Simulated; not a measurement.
**Field gradients of RbSn2P3O12 from run to run**

Cell of run 1: a refined structure from the COD, ions relaxed with PBE at fixed cell.

```cif
data_RbSn2P3O12
_symmetry_space_group_name_H-M 'R-3:H'
_symmetry_Int_Tables_number 148
_cell_length_a 8.3400
_cell_length_b 8.3400
_cell_length_c 24.0070
_cell_angle_alpha 90.000
_cell_angle_beta 90.000
_cell_angle_gamma 120.000
loop_
_atom_site_label
_atom_site_type_symbol
_atom_site_symmetry_multiplicity
_atom_site_Wyckoff_symbol
_atom_site_fract_x
_atom_site_fract_y
_atom_site_fract_z
Rb1 Rb 3 b 0.0000 0.0000 0.5000
Rb2 Rb 3 a 0.0000 0.0000 0.0000
Sn3 Sn 6 c 0.0000 0.0000 0.3516
Sn5 Sn 6 c 0.0000 0.0000 0.8441
P P 18 f 0.6650 0.0421 0.5829
O13 O 18 f 0.4718 0.8886 0.5636
O19 O 18 f 0.9676 0.7812 0.3053
O25 O 18 f 0.7904 0.9581 0.5939
O31 O 18 f 0.7611 0.1936 0.5376
```

One atom of each set is listed; the run and its k-mesh use a cell of 36 atoms with edges of 9.34, 9.34, 9.34 Å.

All runs are DFT with the program (plane waves and PAW, scalar-relativistic unless spin–orbit coupling is named, Γ-centred meshes, Fermi–Dirac smearing where given) in this cell.

Run 1: PBE, atoms relaxed; 420 eV, 4×4×4 k-points, smearing 0.02 eV.
Run 2: r2SCAN, at the relaxed atoms; 500 eV, 4×4×4 k-points, smearing 0.02 eV.
Run 3: LDA, at the relaxed atoms; 420 eV, 4×4×4 k-points, smearing 0.02 eV.

| run | Rb1 V_zz (η) | Rb2 V_zz (η) | O13 V_zz (η) | O25 V_zz (η) |
| --- | --- | --- | --- | --- |
| 1 | -7.56 (0.00) | -5.29 (0.00) | 12.12 (0.24) | 11.56 (0.41) |
| 2 | -8.16 (0.00) | -5.74 (0.00) | 12.20 (0.23) | 11.64 (0.42) |
| 3 | ? | ? | ? | ? |

V_zz in 10²¹ V/m²; 4 of the 9 sets of like atoms are followed.

(1) Estimate the row of run 3.

## Answers

(1) Rb1: -7.45 (0.00); Rb2: -5.13 (0.00); O13: 11.87 (0.24); O25: 11.33 (0.40). It lies nearest to run 1, from whose tensors on these sites it differs by 0.29 at most (largest principal value of the difference, on O25).

Without spin–orbit coupling (the program notes it for Rb and Sn) the gradients can shift by some per cent, and by up to a factor of two, as the program warns. In runs 2, 3 the atoms aren't at the calculated equilibrium (largest force 0.48, 0.44 eV/Å). The cell isn't the equilibrium one in run 3 (calculated pressure -6 GPa), and the entry's cell may itself be off.

Run times: 3 timed runs behind this (inputs of 36 atoms) needed 2.8 to 7.9 min of wall time each, on one thread of Arm Neoverse V1. Launch command: `dft run input.yaml --threads 1 --pin off --max-ram 3072MiB --backend cpu --events-out ev --progress --plain --runs-dir out`. The hosts were shared, and the program was a development build.
